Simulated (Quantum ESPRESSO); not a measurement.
**ZrRh under changes of volume**

One of the cells (17.688 Å³/atom); the others are scaled copies at fixed shape and fractional positions:

```xyz
2
Lattice="3.2827 0.0000 0.0000 0.0000 3.2827 0.0000 0.0000 0.0000 3.2827" Properties=species:S:1:pos:R:3 pbc="T T T"
Rh    0.0000    0.0000    0.0000
Zr    1.6414    1.6414    1.6414
```

The cell comes from a database or a generator and needn't be the stable form of this composition.

| Property | Result |
| --- | --- |
| Program | Quantum ESPRESSO 7.5 |
| Functional | PBE |
| Potentials or basis | SSSP 1.3 efficiency PBE |
| Cutoff | 816 eV |
| Density cutoff | 5987 eV |
| k mesh | 8 × 8 × 8 |
| Occupations | fermi-dirac, width 0.05 eV |
| Spin | no spin polarisation |

```tsv
volume (Å³/atom)	energy over the lowest point (meV/atom)	pressure (GPa)
16.626	47.67	13.2
16.980	22.68	8.8
17.334	7.07	4.7
17.688	0.00	1.1
18.042	0.63	-2.1
18.395	8.15	-5.1
18.749	?	?
```

Task: What does the run at 18.749 Å³/atom give?

Result: Energy over the lowest point 21.87 meV/atom; pressure -7.7 GPa.

Worked out: A Birch-Murnaghan fit of order 3 (a polynomial in V^(-2/3)) to the other rows has its minimum at 17.83 Å³/atom with B0 = V·E''(V) = 168 GPa and B' = 4.1. It gives 21.99 meV/atom at 18.749 Å³/atom, against the run's 21.87, and -dE/dV = -7.6 GPa, against -7.7.

Energies are extrapolated to zero smearing.

Run times: 7 timed runs behind this (PBE single point; inputs of 2 atoms) needed 15 to 17 s of wall time each (median 15 s), on one thread of Arm Neoverse V2. Launch command: `OMP_NUM_THREADS=1 pw.x -in pw.in > pw.out`. The hosts were shared with other jobs.
